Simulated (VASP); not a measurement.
A run of VASP 6.6.1:

Contents of INCAR:

```
SYSTEM = LiO2
ALGO = Fast
EDIFF = 1E-6
ENCUT = 520
GGA = PS
ISIF = 2
ISMEAR = 0
LASPH = .TRUE.
LCHARG = .TRUE.
LELF = .TRUE.
LREAL = .FALSE.
LVHAR = .TRUE.
LWAVE = .FALSE.
NBANDS = 14
NELM = 100
PREC = Accurate
SIGMA = 0.15
```

KPOINTS

```
k-points
0
G
  18 18 18
  0 0 0
```

POSCAR

```
LiO2
1.0
    0.0000000000      2.3445000000      2.3445000000
    2.3445000000      0.0000000000      2.3445000000
    2.3445000000      2.3445000000      0.0000000000
Li O
1 2
Direct
   -0.0092346492      0.0030782164      0.0030782164
    0.2500000000      0.2500000000      0.2500000000
    0.7500000000      0.7500000000      0.7500000000
```

Potentials or basis: VASP PAW PBE potentials, release 64 (Li_sv, O).

Command:

```console
$ cat potpaw_PBE.64/Li_sv/POTCAR potpaw_PBE.64/O/POTCAR > POTCAR
$ mpirun -np 1 vasp_std > vasp.out
```

Hardware: 1 thread of Intel(R) Xeon(R) 6975P-C (Granite Rapids) (shared host).

Estimate the wall time of this run.

Run time: 110 s on 1 thread of Intel(R) Xeon(R) 6975P-C (Granite Rapids), on a shared host, peak memory 0.29 GiB. Counts: scf iterations 13, k points 580.
